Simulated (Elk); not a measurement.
# MgO (Fm-3m) in Elk: notebook

One crystal, MgO, is run at these levels: PBE, LDA, PBEsol; tasks: band structure.

All numbers are computed with Elk 11.2.3 (patched build); they aren't measurements. Logs are shortened: lines on timing, memory, paths and dates and some standing lists are left out, and cuts for length are marked.

**Experimental background.**

“Electronic structure of alkaline earth and post-transition metal oxides”, 2009, arxiv:0908.1581 quotes, for a bulk crystal of MgO: band gap 7.83 eV.

How close the calculation comes is told below.

## (1) The crystal as given

It takes space group Fm-3m (No. 225, cubic). Conventional cell: a = 4.194 Å, b = 4.194 Å, c = 4.194 Å, α = 90.00°, β = 90.00°, γ = 90.00°. Mg (site symmetry m-3m) has 6 O at 2.10 Å as nearest neighbours. Around O (site symmetry m-3m) lie 6 Mg at 2.10 Å.

The cell is a database's computed one.

## (2) Band structure, PBE

File elk.in:

```
tasks
  0
  21

xctype
  20

rgkmax
  8.0

gmaxvr
  14.0

lmaxapw
  9

lmaxo
  8

nrmtscf
  1.5

nempty
  8

epspot
  1e-06

epsengy
  1e-05

maxscl
  120

stype
  3

swidth
  0.001837466

tforce
  .true.

plot1d
  10 80
  0.0 0.0 0.0
  0.5 0.0 0.5
  0.5 0.25 0.75
  0.375 0.375 0.75
  0.0 0.0 0.0
  0.5 0.5 0.5
  0.625 0.25 0.625
  0.5 0.25 0.75
  0.5 0.5 0.5
  0.375 0.375 0.75

sppath
  './'

avec
  0.00000000000 3.96275831516 3.96275831516
  3.96275831516 0.00000000000 3.96275831516
  3.96275831516 3.96275831516 0.00000000000

atoms
  2
  'Mg.in'
  1
  0.0000000000 0.0000000000 0.0000000000   0.000 0.000 0.000
  'O.in'
  1
  0.5000000000 0.5000000000 0.5000000000   0.000 0.000 0.000

ngridk
  11 11 11
```

File Mg.in:

```
 'Mg'                                       : spsymb
 'magnesium'                                : spname
  -12.0000                                  : spzn
   44305.30466                              : spmass
  0.577350E-06    2.0300    43.7580    400    : rminsp, rmt, rmaxsp, nrmt
   5                                        : nstsp
   1   0   1   2.00000  T                   : nsp, lsp, ksp, occsp, spcore
   2   0   1   2.00000  F
   2   1   1   2.00000  F
   2   1   2   4.00000  F
   3   0   1   2.00000  F
   1                                        : apword
    0.1500   0  F                           : apwe0, apwdm, apwve
   0                                        : nlx
  5    : nlorb
   0   2                                    : lorbl, lorbord
    0.1500   0  F                           : lorbe0, lorbdm, lorbve
    0.1500   1  F
   1   2                                    : lorbl, lorbord
    0.1500   0  F                           : lorbe0, lorbdm, lorbve
    0.1500   1  F
   0   2                                    : lorbl, lorbord
    0.1500   0  F                           : lorbe0, lorbdm, lorbve
   -2.9139   0  T
   1   2                                    : lorbl, lorbord
    0.1500   0  F                           : lorbe0, lorbdm, lorbve
   -1.7134   0  T
   2   2
    0.3000   0  F
    0.3000   1  F
```

File O.in:

```
 'O'                                        : spsymb
 'oxygen'                                   : spname
  -8.00000                                  : spzn
   29165.12205                              : spmass
  0.707107E-06    1.6600    30.4661    300    : rminsp, rmt, rmaxsp, nrmt
   4                                        : nstsp
   1   0   1   2.00000  T                   : nsp, lsp, ksp, occsp, spcore
   2   0   1   2.00000  F
   2   1   1   2.00000  F
   2   1   2   2.00000  F
   1                                        : apword
    0.1500   0  F                           : apwe0, apwdm, apwve
   0                                        : nlx
   3                                        : nlorb
   0   2                                    : lorbl, lorbord
    0.1500   0  F                           : lorbe0, lorbdm, lorbve
    0.1500   1  F
   1   2                                    : lorbl, lorbord
    0.1500   0  F                           : lorbe0, lorbdm, lorbve
    0.1500   1  F
   0   2                                    : lorbl, lorbord
    0.1500   0  F                           : lorbe0, lorbdm, lorbve
   -0.8727   0  T
```

Potentials or basis: APW+lo.

Launch:

```
$ OMP_NUM_THREADS=2 elk
```

INFO.OUT:

```text
┌─────────────────────────┐
│ Elk code version 11.2.3 │
└─────────────────────────┘

All units are atomic (Hartree, Bohr, etc.)

┌─────────────────────────────────────────────────┐
│ Ground-state run starting from atomic densities │
└─────────────────────────────────────────────────┘

Lattice vectors :
   0.000000000       3.962758315       3.962758315
   3.962758315       0.000000000       3.962758315
   3.962758315       3.962758315       0.000000000

Reciprocal lattice vectors :
 -0.7927792723      0.7927792723      0.7927792723
  0.7927792723     -0.7927792723      0.7927792723
  0.7927792723      0.7927792723     -0.7927792723

Unit cell volume      :    124.4579816
Brillouin zone volume :    1.993043839

Muffin-tin inner radius fraction :   0.1000000000E-01

Nuclei treated as point charges

Species : 1 (Mg)
 parameters loaded from : Mg.in
 name : magnesium
 nuclear charge    :   -12.00000000
 electronic charge :    12.00000000
 atomic mass :    44305.30466
 muffin-tin radius :    2.030000000
 number of radial points in muffin-tin :    597
 inner part over the whole radius :   0.9826041173E-02
 number on inner part of muffin-tin    :    419
 approximate nuclear radius :   0.5710277704E-04
 number of mesh points to nuclear radius :    194
 atomic positions (lattice), magnetic fields (Cartesian) :
  1 :   0.00000000  0.00000000  0.00000000    0.00000000  0.00000000  0.00000000

Species : 2 (O)
 parameters loaded from : O.in
 name : oxygen
 nuclear charge    :   -8.000000000
 electronic charge :    8.000000000
 atomic mass :    29165.12205
 muffin-tin radius :    1.660000000
 number of radial points in muffin-tin :    449
 inner part over the whole radius :   0.9953857368E-02
 number on inner part of muffin-tin    :    312
 approximate nuclear radius :   0.5115538663E-04
 number of mesh points to nuclear radius :    140
 atomic positions (lattice), magnetic fields (Cartesian) :
  1 :   0.50000000  0.50000000  0.50000000    0.00000000  0.00000000  0.00000000

Total number of atoms per unit cell :    2
Total muffin-tin volume :    54.20178496
 ratio of muffin-tin to unit cell volume :   0.4355026834

Spin treatment :
 spin-unpolarised

Number of Bravais lattice symmetries :   48
Number of crystal symmetries         :   48
Crystal has inversion symmetry
Real symmetric eigensolver will be used

k-point grid :     11    11    11
k-point offset :    0.000000000       0.000000000       0.000000000
k-point set is reduced with full crystal symmetry group
Total number of k-points :       56

Muffin-tin radius times maximum |G+k| :    8.000000000
 using average radius
Maximum |G+k| for APW functions       :    4.336043360
Maximum (1/2)|G+k|²                   :    9.400636012
Maximum |G| for potential and density :    14.00000000
Constant for pseudocharge density :    7
 order of it for each species :   14  14
 order of it for pair densities of each species (exact exchange by exxq0 0: 16) :   14  10
Radial integration step length :    1

G-vector grid sizes :     25    25    25
Number of G-vectors :     5769

Maximum angular momentum used for
 APW functions            :    9
 outer part of muffin-tin :    8
 inner part of muffin-tin :    2

Total nuclear charge    :   -20.00000000
Total core charge       :    4.000000000
Total valence charge    :    16.00000000
Total excess charge     :    0.000000000
Total electronic charge :    20.00000000

Effective Wigner radius, rₛ :    1.141041350

Number of empty states         :     16
Total number of valence states :     25
Total number of core states    :      4

Third-order local-orbitals added for an l without core states : T
Total number of local-orbitals :     29

Exchange-correlation functional :     20     0     0
 Perdew-Burke-Ernzerhof, Phys. Rev. Lett. 77, 3865 (1996)
 gradient requirement :    1
 generalised gradient approximation (GGA)

Smearing type :    3
[... 16 lines left out ...]

Energies :
 Fermi                       :     0.15434850501431E-01
 sum of occupied eigenvalues :     -143.33503035751
 electron kinetic            :      277.32782505230
 core electron kinetic       :      193.39588667616
 Coulomb                     :     -527.83041007085
 Coulomb potential           :     -384.54541652985
 nuclear-nuclear             :     -73.363042082669
 electron-nuclear            :     -526.84385274787
 Madelung                    :     -335.55770180593
 xc potential                :     -36.117438879962
 exchange                    :     -24.674188398081
 correlation                 :    -0.72731121624535
 electron entropic           :    -0.39910332390337E-11
 total energy                :     -275.90408463288

Density of states at Fermi energy :   0.5440994674E-07
 (states/Hartree/unit cell)

Estimated indirect band gap :   0.2467430626
 from k-point 1 to k-point 1
Estimated direct band gap   :   0.2467430626
 at k-point 1

Charges :
 core                        :    4.000000000
 valence                     :    16.00000000
 interstitial                :    1.825920188
 muffin-tins (core leakage)
  species : 1 (Mg)
   atom 1                    :    10.33521723     ( -0.3336594734E-06)
  species : 2 (O)
   atom 1                    :    7.838862578     ( -0.8868487829E-06)
 total in muffin-tins        :    18.17407981
 total calculated charge     :    19.99992562
 total charge                :    20.00000000
 error                       :   0.7437607089E-04

┌─────────────────┐
│ Loop number : 2 │
└─────────────────┘

Energies :
 Fermi                       :     0.18579396031232E-01
 sum of occupied eigenvalues :     -143.30302740454
 electron kinetic            :      277.25869844304
 core electron kinetic       :      193.39001482792
 Coulomb                     :     -527.79785034988
 Coulomb potential           :     -384.54772804469
 nuclear-nuclear             :     -73.363042082669
 electron-nuclear            :     -526.77548847717
 Madelung                    :     -335.52398632754
 xc potential                :     -36.013997802894
 exchange                    :     -24.667653736068
 correlation                 :    -0.72741144707717
 electron entropic           :    -0.39889013170697E-11
 total energy                :     -275.93421708999

Density of states at Fermi energy :   0.5440903601E-07
 (states/Hartree/unit cell)

Estimated indirect band gap :   0.2450724683
 from k-point 1 to k-point 1
Estimated direct band gap   :   0.2450724683
 at k-point 1

Charges :
 core                        :    4.000000000
 valence                     :    16.00000000
 interstitial                :    1.832834544
 muffin-tins (core leakage)
  species : 1 (Mg)
   atom 1                    :    10.33768384     ( -0.3336594729E-06)
  species : 2 (O)
   atom 1                    :    7.829481617     ( -0.8867683294E-06)
 total in muffin-tins        :    18.16716546
 total calculated charge     :    19.99992578
 total charge                :    20.00000000
 error                       :   0.7422053686E-04

RMS change in Kohn-Sham potential (target) :    1.281639074     (  0.1000000000E-05)
Absolute change in total energy (target)   :   0.3013245711E-01 (  0.1000000000E-04)

[... 13 loops left out; their totals and residuals stand in TOTENERGY.OUT and RMSDVS.OUT ...]

┌──────────────────┐
│ Loop number : 16 │
└──────────────────┘

Energies :
 Fermi                       :     0.20797374094754
 sum of occupied eigenvalues :     -141.05408028941
 electron kinetic            :      275.88909445205
 core electron kinetic       :      193.34166249980
 Coulomb                     :     -526.46063290476
 Coulomb potential           :     -384.52827934961
 nuclear-nuclear             :     -73.363042082669
 electron-nuclear            :     -524.07686813012
 Madelung                    :     -334.19649322995
 xc potential                :     -32.414895391848
 exchange                    :     -24.412036689309
 correlation                 :    -0.73279254447689
 electron entropic           :    -0.39107087875221E-11
 total energy                :     -275.71636768650

Density of states at Fermi energy :   0.5441010204E-07
 (states/Hartree/unit cell)

Estimated indirect band gap :   0.1790796304
 from k-point 1 to k-point 1
Estimated direct band gap   :   0.1790796304
 at k-point 1

Charges :
 core                        :    4.000000000
 valence                     :    16.00000000
 interstitial                :    2.113238342
 muffin-tins (core leakage)
  species : 1 (Mg)
   atom 1                    :    10.44973111     ( -0.3336594707E-06)
  species : 2 (O)
   atom 1                    :    7.437030546     ( -0.8846658757E-06)
 total in muffin-tins        :    17.88676166
 total calculated charge     :    19.99993353
 total charge                :    20.00000000
 error                       :   0.6646760713E-04

RMS change in Kohn-Sham potential (target) :   0.2537600109E-07 (  0.1000000000E-05)
Absolute change in total energy (target)   :   0.3610653835E-05 (  0.1000000000E-04)

Convergence targets achieved

┌──────────────────┐
│ Loop number : 17 │
└──────────────────┘

Energies :
 Fermi                       :     0.20797374464560
 sum of occupied eigenvalues :     -141.05408021312
 electron kinetic            :      275.88909448556
 core electron kinetic       :      193.34166248985
 Coulomb                     :     -526.46063288969
 Coulomb potential           :     -384.52827934329
 nuclear-nuclear             :     -73.363042082669
 electron-nuclear            :     -524.07686811007
 Madelung                    :     -334.19649321804
 xc potential                :     -32.414895355386
 exchange                    :     -24.412036688538
 correlation                 :    -0.73279254370656
 electron entropic           :    -0.39107087005626E-11
 total energy                :     -275.71636763638

Density of states at Fermi energy :   0.5441010161E-07
 (states/Hartree/unit cell)

Estimated indirect band gap :   0.1790796390
 from k-point 1 to k-point 1
Estimated direct band gap   :   0.1790796390
 at k-point 1

Charges :
 core                        :    4.000000000
 valence                     :    16.00000000
 interstitial                :    2.113238343
 muffin-tins (core leakage)
  species : 1 (Mg)
   atom 1                    :    10.44973111     ( -0.3336594721E-06)
  species : 2 (O)
   atom 1                    :    7.437030543     ( -0.8846654405E-06)
 total in muffin-tins        :    17.88676166
 total calculated charge     :    19.99993353
 total charge                :    20.00000000
 error                       :   0.6646760442E-04

┌──────────────────────────────┐
│ Self-consistent loop stopped │
└──────────────────────────────┘

Warning : forces by one radial function for each l from d on (see nxlo)

Wrote STATE.OUT

Warning : forces can be off the total's slope at a low rgkmax or by a GGA

Forces :
 species :    1 (Mg)
  atom :    1
   Hellmann-Feynman          :    -0.00000000    0.00000000    0.00000000
   IBS                       :     0.00000000   -0.00000000   -0.00000000
   total force               :    -0.00000000   -0.00000000    0.00000000
   total magnitude           :     0.00000000
 species :    2 (O)
  atom :    1
   Hellmann-Feynman          :     0.00000000    0.00000000   -0.00000000
   IBS                       :    -0.00000000    0.00000000    0.00000000
   total force               :     0.00000000    0.00000000   -0.00000000
   total magnitude           :     0.00000000
```

Wall time 11 s (2 threads of Arm Neoverse V2, shared host); peak memory 0.09 GiB.

What came out:

```yaml
Free_energy: -7502.6246 eV
Band_gap_on_the_k_mesh: 4.87 eV, direct
Band_gap_along_the_path: 4.87 eV, direct
```

Levels at the corners of the path, in eV from the valence-band top:
```tsv
point	band 4	band 5	band 6	band 7	band 8	band 9	band 10	band 11	band 12	band 13
Γ	-38.97	-17.31	0.00	0.00	0.00	4.87	15.98	15.98	15.98	19.94
X	-39.00	-15.75	-4.10	-1.36	-1.36	9.18	10.16	13.26	19.22	19.22
W	-39.00	-15.68	-2.97	-2.97	-1.79	11.77	11.77	12.38	15.74	22.25
K	-38.99	-15.71	-3.51	-2.73	-1.15	10.20	11.98	12.68	18.39	18.51
Γ	-38.97	-17.31	0.00	0.00	0.00	4.87	15.98	15.98	15.98	19.94
L	-38.98	-15.96	-4.66	-0.66	-0.66	8.01	12.77	16.59	16.59	21.14
U	-38.99	-15.71	-3.51	-2.73	-1.15	10.20	11.98	12.68	18.39	18.51
W	-39.00	-15.68	-2.97	-2.97	-1.79	11.77	11.77	12.38	15.74	22.25
L	-38.98	-15.96	-4.66	-0.66	-0.66	8.01	12.77	16.59	16.59	21.14
K	-38.99	-15.71	-3.51	-2.73	-1.15	10.20	11.98	12.68	18.39	18.51
```

## (3) Band structure, LDA

Edit elk.in of step 2 so:

```diff
@@ -5,3 +5,3 @@
 xctype
-  20
+  3
```

Mg.in is that of step 2.

O.in is that of step 2.

Potentials or basis: APW+lo.

Launch:

```
$ OMP_NUM_THREADS=2 elk
```

It took 9.9 s on 2 threads of Arm Neoverse V2, shared host; peak memory 0.09 GiB.

Results (log left out):

```yaml
Free_energy: -7468.6684 eV
Band_gap_on_the_k_mesh: 4.78 eV, direct
Band_gap_along_the_path: 4.78 eV, direct
```

Levels at the corners of the path, in eV from the valence-band top:
| point | band 4 | band 5 | band 6 | band 7 | band 8 | band 9 | band 10 | band 11 | band 12 | band 13 |
| --- | --- | --- | --- | --- | --- | --- | --- | --- | --- | --- |
| Γ | -38.82 | -17.07 | 0.00 | 0.00 | 0.00 | 4.78 | 15.70 | 15.70 | 15.70 | 19.77 |
| X | -38.85 | -15.42 | -4.17 | -1.38 | -1.38 | 8.95 | 9.87 | 13.04 | 18.86 | 18.86 |
| W | -38.85 | -15.35 | -3.03 | -3.03 | -1.83 | 11.57 | 11.57 | 12.08 | 15.46 | 21.90 |
| K | -38.84 | -15.39 | -3.57 | -2.79 | -1.17 | 9.98 | 11.69 | 12.47 | 18.04 | 18.22 |
| Γ | -38.82 | -17.07 | 0.00 | 0.00 | 0.00 | 4.78 | 15.70 | 15.70 | 15.70 | 19.77 |
| L | -38.83 | -15.65 | -4.75 | -0.68 | -0.68 | 7.84 | 12.55 | 16.26 | 16.26 | 20.79 |
| U | -38.84 | -15.39 | -3.57 | -2.79 | -1.17 | 9.98 | 11.69 | 12.47 | 18.04 | 18.22 |
| W | -38.85 | -15.35 | -3.03 | -3.03 | -1.83 | 11.57 | 11.57 | 12.08 | 15.46 | 21.90 |
| L | -38.83 | -15.65 | -4.75 | -0.68 | -0.68 | 7.84 | 12.55 | 16.26 | 16.26 | 20.79 |
| K | -38.84 | -15.39 | -3.57 | -2.79 | -1.17 | 9.98 | 11.69 | 12.47 | 18.04 | 18.22 |

## (4) Band structure, PBEsol

Edit elk.in of step 3 so:

```diff
@@ -5,3 +5,3 @@
 xctype
-  3
+  22
```

Mg.in is that of step 3.

O.in is that of step 3.

Launch:

```
$ OMP_NUM_THREADS=2 elk
```

Wall time 11 s (2 threads of Arm Neoverse V2, shared host); peak memory 0.09 GiB.

It converged, with:

| Item | Value |
| --- | --- |
| Free energy | -7484.3906 eV |
| Band gap on the k mesh | 4.77 eV, direct |
| Band gap along the path | 4.77 eV, direct |

Levels at the corners of the path, in eV from the valence-band top:
```csv
point,band 6,band 7,band 8,band 9,band 10,band 11
Γ,0.00,0.00,0.00,4.77,15.81,15.81
X,-4.17,-1.38,-1.38,8.98,10.04,13.12
W,-3.02,-3.02,-1.82,11.62,11.62,12.28
K,-3.57,-2.78,-1.17,10.02,11.87,12.53
Γ,0.00,0.00,0.00,4.77,15.81,15.81
L,-4.73,-0.67,-0.67,7.84,12.66,16.43
U,-3.57,-2.78,-1.17,10.02,11.87,12.53
W,-3.02,-3.02,-1.82,11.62,11.62,12.28
L,-4.73,-0.67,-0.67,7.84,12.66,16.43
K,-3.57,-2.78,-1.17,10.02,11.87,12.53
```

## (5) Overview

| level | gap on the mesh (eV) |
| --- | --- |
| PBE | 4.87 |
| LDA | 4.78 |
| PBEsol | 4.77 |

Alike in all rows: task band structure; potentials or basis APW+lo; no spin polarisation; cell as given; k mesh 11 × 11 × 11; smearing fermi-dirac 0.05 eV; rgkmax 8.

On the cell as given the gap runs from 4.77 eV (PBEsol) to 4.87 eV (PBE).

Compare energies only between runs with the same functional and basis.

## (6) Comparison with measurements

Step 2. A measured gap of MgO is 7.83 eV (quoted in “Electronic structure of alkaline earth and post-transition metal oxides”, 2009, arxiv:0908.1581); the calculated 4.87 eV misses it by -2.96 eV. The value is that of PBE, without temperature or zero-point motion. Semilocal functionals fall short of measured gaps as a rule. The cell is a database's relaxed one, not the measured one, which moves gaps too.

Step 3. Measured gap of MgO: 7.83 eV (quoted in “Electronic structure of alkaline earth and post-transition metal oxides”, 2009, arxiv:0908.1581). This calculation gives 4.78 eV (-3.05 eV). The value is that of LDA, without temperature or zero-point motion. Semilocal functionals fall short of measured gaps as a rule. The cell is a database's relaxed one, not the measured one, which moves gaps too.

Step 4. A measured gap of MgO is 7.83 eV (quoted in “Electronic structure of alkaline earth and post-transition metal oxides”, 2009, arxiv:0908.1581); the calculated 4.77 eV misses it by -3.06 eV. The value is that of PBEsol, without temperature or zero-point motion. Semilocal functionals fall short of measured gaps as a rule. The cell is a database's relaxed one, not the measured one, which moves gaps too.
